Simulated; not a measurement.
ZrSeS: the effect of functional

The system is ZrSeS.

```xyz
3
Lattice="3.6735 0.0000 0.0000 -1.8367 3.1813 0.0000 0.0000 0.0000 6.1075" Properties=species:S:1:pos:R:3 pbc="T T T"
Zr    0.0000    0.0000    0.0764
Se    1.8367    1.0604    4.6013
S     0.0000    2.1209    1.4298
```

The cell comes from a database or a generator and needn't be the stable form of this composition.

The cell isn't the ideal one: volume scaled by 0.94.

Alike in all runs:

| Quantity | Value |
| --- | --- |
| Program | unnamed code |
| Task | single point |
| Potentials or basis | all-electron LAPW, scalar-relativistic |
| Basis error allowed | 0.002 eV/atom |
| k mesh | 8 × 8 × 5 |
| Occupations | fermi-dirac, width 0.05 eV |
| Spin | no spin polarisation |

```csv
functional,cutoff,gap on the mesh (eV),pressure (GPa),largest force (eV/Å)
LDA,223 eV (chosen from the basis error),0.53,0.8,0.47
PBEsol,224 eV (chosen from the basis error),0.56,2.9,0.65
r2SCAN,224 eV (chosen from the basis error),?,?,?
```

Question: What does the run with functional r2SCAN give?

Answer: gap on the mesh 0.94 eV; pressure 6.0 GPa; largest force 0.75 eV/Å.

Caveats: an odd mesh through Γ misses points on the zone boundary, where band edges often lie; this functional lacks dispersion, which binds the layers, so the pressure and a relaxed spacing across them are unreliable (some runs).

Wall times with 3 atoms in the input: LDA single point, 23 s; PBEsol single point, 23 s; r2SCAN single point, 27 s. They ran on 2 threads of Arm Neoverse V1. Launch command: `dft run input.yaml --threads 2 --pin off --max-ram 6144MiB --backend cpu --events-out ev --progress --plain --runs-dir out`. This isn't a like-for-like benchmark. The hosts were shared, and the program was a development build.
